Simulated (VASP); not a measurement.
A calculation with VASP 6.6.1 of CsGeCl3 (ASE script, Cartesian positions):

run.py

```python
from ase.calculators.vasp import Vasp
from ase.dft.bandgap import bandgap
from ase.io import read

atoms = read('CsGeCl3.xyz')
calc = Vasp(
    directory='calc',
    xc='lda',
    pp='LDA',
    setups='minimal',
    prec='Accurate',
    encut=500,
    ediff=1e-06,
    ismear=0,
    sigma=0.02,
    lreal=False,
    lasph=True,
    nelm=80,
    algo='Normal',
    isif=2,
    lwave=False,
    lcharg=True,
    lelf=True,
    lvhar=True,
    kpts=[5, 5, 5],
    gamma=True,
    nbands=25,
)
atoms.calc = calc

print('energy (eV):', atoms.get_potential_energy())
print('free energy (eV):', atoms.get_potential_energy(force_consistent=True))
print('forces (eV/A):')
print(atoms.get_forces())
print('stress (eV/A^3, Voigt):', atoms.get_stress())
print('Fermi level (eV):', calc.get_fermi_level())
gap, top, bottom = bandgap(calc)
print('band gap (eV):', gap, 'from (spin, k, band)', top, 'to', bottom)
```

Contents of CsGeCl3.xyz:

```xyz
5
Lattice="3.8468163907 2.2209604787 3.1783005336 -3.8468163907 2.2209604787 3.1783005336 0.0000000000 -4.4419209574 3.1783005336" Properties=species:S:1:pos:R:3 pbc="T T T"
Cs     0.0000000000      0.0000000000      9.5196777002
Ge     0.0000000000      0.0000000000      4.9155578572
Cl     1.7384744208      1.0037086748      6.1724614901
Cl    -1.7384744208      1.0037086748      6.1724614901
Cl     0.0000000000     -2.0074173496      6.1724614901
```

Potentials or basis: VASP PAW LDA potentials, release 64 (Cs_sv, Ge, Cl).

Run with:

```console
$ python run.py
```

The cell comes from a database or a generator and needn't be the stable form of this composition.

Write the same calculation in another form: native input, structure from a POSCAR.

As run:

The input INCAR:

```
SYSTEM = CsGeCl3
ALGO = Normal
EDIFF = 1E-6
ENCUT = 500
ISIF = 2
ISMEAR = 0
LASPH = .True.
LCHARG = .False.
LREAL = .False.
LWAVE = .False.
NELM = 60
PREC = Accurate
SIGMA = 0.02
```

Contents of KPOINTS:

```
k-points
0
Gamma
  5 5 5
  0 0 0
```

Contents of POSCAR:

```
CsGeCl3
1.0
    3.8468163907      2.2209604787      3.1783005336
   -3.8468163907      2.2209604787      3.1783005336
    0.0000000000     -4.4419209574      3.1783005336
Cs Ge Cl
1 1 3
Direct
    0.9984033500      0.9984033500      0.9984033500
    0.5155331500      0.5155331500      0.5155331500
    0.9486381700      0.4967126700      0.4967126700
    0.4967126700      0.9486381700      0.4967126700
    0.4967126700      0.4967126700      0.9486381700
```

Potentials or basis: VASP PAW LDA potentials, release 64 (Cs_sv, Ge, Cl).

Command:

```console
$ cat potpaw_LDA.64/Cs_sv/POTCAR potpaw_LDA.64/Ge/POTCAR potpaw_LDA.64/Cl/POTCAR > POTCAR
$ mpirun -np 1 vasp_std > vasp.out
```

Both were run:

|  | ASE script, Cartesian positions | native input, structure from a POSCAR |
| --- | --- | --- |
| Pressure | -1.8 GPa | -1.8 GPa |
| Largest force | 0.191 eV/Å | 0.190 eV/Å |
| Band gap on the k mesh | 2.69 eV, direct | 2.69 eV, direct |

Keys that steer only the numerical path or the files written may differ.

Caveat: spin-orbit coupling is left out, which moves the levels of the heavy elements; an odd mesh through Γ misses points on the zone boundary, where band edges often lie.

Of two timed runs behind this (LDA single point; inputs of 5 atoms), the shorter needed 52 s of wall time and the longer 57 s, on one MPI rank of Intel Xeon Platinum 8488C (Sapphire Rapids). The hosts were shared, so the times are rough.
